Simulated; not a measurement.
# NiI2: couplings from the ferromagnetic state against total energies — the program, plane waves and PAW

Space group R-3m (No. 166), 3 atoms in the cell of the first input below: a = 6.983 Å, b = 6.983 Å, c = 6.983 Å, α = 32.21°, β = 32.21°, γ = 32.21°.

The structure is a measured one, not always of the ambient phase, with its volume kept and shape and atoms relaxed (pressure -0.4 GPa with this functional, without spin–orbit coupling). Functional: LDA+U (Ni 7.2 eV).

The couplings come from the ferromagnetic state by the force theorem with constrained moments:

```yaml
crystal:
  lattice:
    - [1.9368721813, 1.1182536753, 6.6153351981]
    - [-1.9368721813, 1.1182536753, 6.6153351981]
    - [0.0, -2.2365073505, 6.6153351982]
  atoms:
    - { symbol: Ni, position: [0.0, 0.0, 0.0], spin: 1.58 }
    - { symbol: I, position: [0.2568162273, 0.2568162273, 0.2568162273] }
    - { symbol: I, position: [0.7431837727, 0.7431837727, 0.7431837727] }
basis:
  ecutwfc: 420
  ecutrho_ratio: 4
kpoints:
  mp_grid: { grid: [8, 8, 8] }
  band_path:
    path:
      - [[0.0, 0.0, 0.0], [0.5, 0.5, 0.5], [0.81428374, 0.18571626, 0.5]]
      - [[0.5, -0.18571626, 0.18571626], [0.5, 0.0, 0.0], [0.0, 0.0, 0.0], [0.34285813, -0.34285813, 0.0]]
      - [[0.65714187, 0.0, 0.34285813], [0.5, 0.0, 0.5], [0.0, 0.0, 0.0]]
    npoints: 6
hamiltonian:
  xc: lda
  hubbard: { sites: [{ species: Ni, l: d, u_eff: 7.2 }] }
scf:
  occupations: { method: gaussian, width: 0.05 }
  lower_state_search: "off"
output:
  forces: true
  stress: true
  eigenvalues: true
  populations: true
  hubbard: { sites: [{ species: Ni, l: d }] }
  eigenstates:
    nscf_kmesh: { grid: [8, 8, 8] }
    top_band: c56
    exchange_couplings: { magnetic: [{ site: 0 }] }
    magnetocrystalline_anisotropy: {}
magnetization:
  spin_polarized: true
checkpoint:
  read: start.run
  write: ck
  compress: false
  write_wavefunctions: false
  write_every: 100000
```

```bash
dft run input.yaml --threads 4 --pin off --max-ram 9216MiB --backend cpu --events-out ev --progress --plain --runs-dir out
```

start.run is the saved state of an earlier run of the same cell.

Time: 4.2 min on 4 threads of Arm Neoverse V2, on a shared host, peak memory 2.1 GiB.

Couplings between Ni atoms, for E = −Σ(i≠j) J_ij e_i·e_j with unit vectors (each pair counted twice):

```
distance (Å)  neighbours  J (meV)
       3.874           6    1.602
       6.710           6    0.059
       6.983           6    0.035
       7.747           6   -2.136
       7.986           6   -0.675
       8.876          12   -0.135
      10.249          12   -0.001
      10.430          12   -0.001
      11.126           6    0.024
      11.621           6   -0.160
```

12 shells out to 13.0 Å enter the sums below; those further out add 0.14 meV to J(0).

The program gives no ordering temperature for this run: by its own couplings the state isn't the lowest.

At rigid moments, leaving out the upper third of the empty bands moves a coupling by under 1 % of the largest.

Question: What energy per Ni above the ferromagnet does the model give for the order with wave vector q = (0.000, 0.000, 0.500) in units of the reciprocal cell vectors?

Answer: E(q) − E(0) = Σ J_ij (1 − cos q·R_ij). The shells that add most, as J × Σ(1 − cos): 1.602 × 8.00 at 3.87 Å, 0.059 × 8.00 at 6.71 Å, -0.675 × 12.00 at 7.99 Å, -0.135 × 8.00 at 8.88 Å, 0.024 × 12.00 at 11.13 Å, -0.160 × 8.00 at 11.62 Å, and 0.12 meV from the 6 other shells kept; in all 3.24 meV.

Each order was then solved self-consistently. The input for the first:

```yaml
crystal:
  lattice:
    - [1.9368721813, 1.1182536753, 6.6153351981]
    - [-1.9368721813, 1.1182536753, 6.6153351981]
    - [0.0, -4.473014701, 13.2306703963]
  atoms:
    - { symbol: Ni, position: [1.0, 1.0, 1.0], spin: 2.0 }
    - { symbol: I, position: [0.2568162273, 0.2568162273, 0.1284081137] }
    - { symbol: I, position: [0.7431837727, 0.7431837727, 0.3715918863] }
    - { symbol: Ni, position: [1.0, 1.0, 0.5], spin: -2.0 }
    - { symbol: I, position: [0.2568162273, 0.2568162273, 0.6284081137] }
    - { symbol: I, position: [0.7431837727, 0.7431837727, 0.8715918863] }
basis:
  ecutwfc: 420
  ecutrho_ratio: 4
kpoints:
  mp_grid: { grid: [8, 8, 4] }
hamiltonian:
  xc: lda
  hubbard: { sites: [{ species: Ni, l: d, u_eff: 7.2 }] }
scf:
  occupations: { method: gaussian, width: 0.05 }
  lower_state_search: "off"
output:
  forces: true
  stress: true
  eigenvalues: true
  populations: true
  hubbard: { sites: [{ species: Ni, l: d }] }
  write_density: true
  write_potential: true
  elf: true
  volumetric_format: npy
magnetization:
  spin_polarized: true
checkpoint:
  read: start.run
  write: ck
  compress: false
  write_wavefunctions: false
  write_every: 100000
```

```bash
dft run input.yaml --threads 4 --pin off --max-ram 9216MiB --backend cpu --events-out ev --progress --plain --runs-dir out
```

start.run is the saved state of an earlier run of the same cell.

Time: 50 s on 4 threads of Arm Neoverse V2, on a shared host, peak memory 1.7 GiB.

Total energies count from the ferromagnet on the 8×8×8 mesh, or from a ferromagnetic run in the same doubled cell where its mesh isn't the equal of that (spin moment 1.44 μB).

```
                            order                  q  model (meV)  total energies (meV)  largest spin moment (μB)  gap on the mesh (eV)
collinear order in a doubled cell  0.000 0.000 0.500         3.24                  3.18                      1.44                  1.08
collinear order in a doubled cell  0.000 0.500 0.500        10.11                 10.18                      1.44                  0.98
collinear order in a doubled cell  0.500 0.500 0.500       -10.64                -10.17                      1.43                  1.08
```

The model has the sign of the total energies in all 3 rows, and meets their size within a tenth for 3; the largest miss is 0.47 meV. The lowest state tried has q = (0.500, 0.500, 0.500), 10.17 meV under the ferromagnet. The couplings are derived for small turns about the ferromagnet. By its own couplings the ferromagnet isn't the lowest state: J(q) is largest at q = (0.375, -0.500, -0.375).

Caveats: no spin-orbit coupling, which matters for these elements; state of the open shells carried from another run; the order found in nature may be another, or none.

The in-plane couplings show the competition expected of a triangular nickel dihalide. Ni²⁺ has a filled t2g shell and two unpaired eg electrons. Nearly right-angled Ni–I–Ni exchange favours parallel nearest neighbours, while the eg orbitals also couple antiferromagnetically through overlapping iodine p orbitals, giving -2.136 meV at 7.747 Å. The almost unchanged moment across the orders supports a local-spin picture.

The close agreement in total energy does not test that strongest coupling, however. It joins sites two in-plane lattice steps apart, which stay parallel in every doubled-cell order tried, so it cancels from all three energy differences. The lowest of these orders consists of ferromagnetic layers stacked antiparallel, and its gain comes from interlayer exchange, chiefly at 7.986 Å.

The maximum of J(q) away from these orders suggests that in-plane frustration favours a spiral, in line with the helimagnetism known for NiI2. Its energy gain over the antiparallel stacking remains a prediction of the couplings, since no spiral was solved self-consistently.
